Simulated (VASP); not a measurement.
Runs of VASP 6.6.1 on TlPb. The cell holds a slab with vacuum, 4 atoms: a = 3.486 Å, b = 3.486 Å, c = 23.720 Å, α = 90.00°, β = 90.00°, γ = 120.00°. 

```csv
task,level,cell,smearing,atoms held fixed (from 0),gap on the mesh (eV),largest force (eV/Å)
single point,PBE,"the (0 0 1) slab of TlPb, cut from the database cell, not relaxed",fermi-dirac 0.05 eV,-,none,(a)
relaxation of the atoms,PBE,"atoms relaxed from: the (0 0 1) slab of TlPb, cut from the database cell, not relaxed",gaussian 0.05 eV,"[0, 2]",none,-
relaxation of the atoms,PBE+D3,"atoms relaxed from: the (0 0 1) slab of TlPb, cut from the database cell, not relaxed",gaussian 0.05 eV,"[0, 2]",none,-
work function,PBE,"the (0 0 1) slab of TlPb, cut from the database cell, not relaxed",gaussian 0.05 eV,-,none,0.10
```

Alike in all rows: potentials or basis VASP PAW PBE potentials, release 64 (Tl_d, Pb_d); no spin polarisation; k mesh 9 × 9 × 1; cutoff (eV) 520.

Problem. Estimate the missing entries.

Solution. (a) 0.08.

A k mesh can miss the band edges, and the runs leave out spin-orbit coupling on Pb, Tl.

A gap of «none» marks a metal or a gap under the smearing width.

Time and hardware: 4 timed runs behind this took 2.9 to 12 min of wall time each, on one MPI rank of Intel Xeon Platinum 8259CL (Skylake/Cascade Lake). Of these: PBE single point, 3.3 min; PBE relaxation, 11 min; PBE+D3 relaxation, 12 min. Launch command: `mpirun -np 1 vasp_std > vasp.out`. This isn't a like-for-like benchmark. The hosts were shared, so the times are rough.
